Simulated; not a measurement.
The system is LiMoO2.

```
Mo O Li
1.0
     1.38464    0.79942    5.34983
    -1.38464    0.79942    5.34983
     0.00000   -1.59884    5.34983
Mo O Li
1 2 1
Direct
  0.00000 0.00000 0.00000
  0.75361 0.75361 0.75361
  0.24639 0.24639 0.24639
  0.50000 0.50000 0.50000
```

The cell comes from a database or a generator and needn't be the stable form of this composition.

| Quantity | Value |
| --- | --- |
| Program | unnamed code |
| Task | single point |
| Functional | PBE |
| Potentials or basis | built-in PAW |
| Cutoff | 420 eV (not typed: the program's choice for these potentials) |
| k mesh | 11 × 11 × 11 |
| Occupations | fermi-dirac, width 0.05 eV |
| Spin | no spin polarisation |

On this cell: pressure 4.4 GPa; largest force under 0.003 eV/Å; band gap on the k mesh none (metal or under the smearing width).

The same run follows on a disturbed copy (atoms moved at random, drawn with an rms of 0.05 Å):

```
CELL_PARAMETERS angstrom
1.38464 0.79942 5.34983
-1.38464 0.79942 5.34983
0.00000 -1.59884 5.34983
ATOMIC_POSITIONS crystal
Mo 0.02308 0.98872 0.99452
O 0.74268 0.75801 0.76844
O 0.26307 0.24315 0.23592
Li 0.45365 0.52978 0.51944
```

What does the disturbed cell give?

The energy (extrapolated to zero smearing) moves by +12.7 meV/atom; pressure 3.5 GPa; largest force 0.789 eV/Å; band gap on the k mesh none (metal or under the smearing width).

Forces on the atoms (eV/Å):
```
Mo  -0.667 -0.282 -0.312
O    0.485  0.379 -0.212
O   -0.016 -0.177  0.458
Li   0.198  0.081  0.066
```

Stress tensor (GPa, compression positive):
```
5.58 1.30 2.88
1.30 2.91 2.98
2.88 2.98 1.95
```

Caveats: an odd number of electrons without spin polarisation forces a metal; a magnetic or distorted state may lie lower.

Cost: of two timed runs behind this (PBE single point; inputs of 4 atoms), the shorter took 3.5 s of wall time and the longer 19 s, on 2 threads of Intel Xeon at 2.7 GHz. Launch command: `dft run input.yaml --threads 2 --pin off --max-ram 5120MiB --backend cpu --events-out ev --progress --plain --runs-dir out`. The hosts were shared, so the times are rough. The program was a development build.
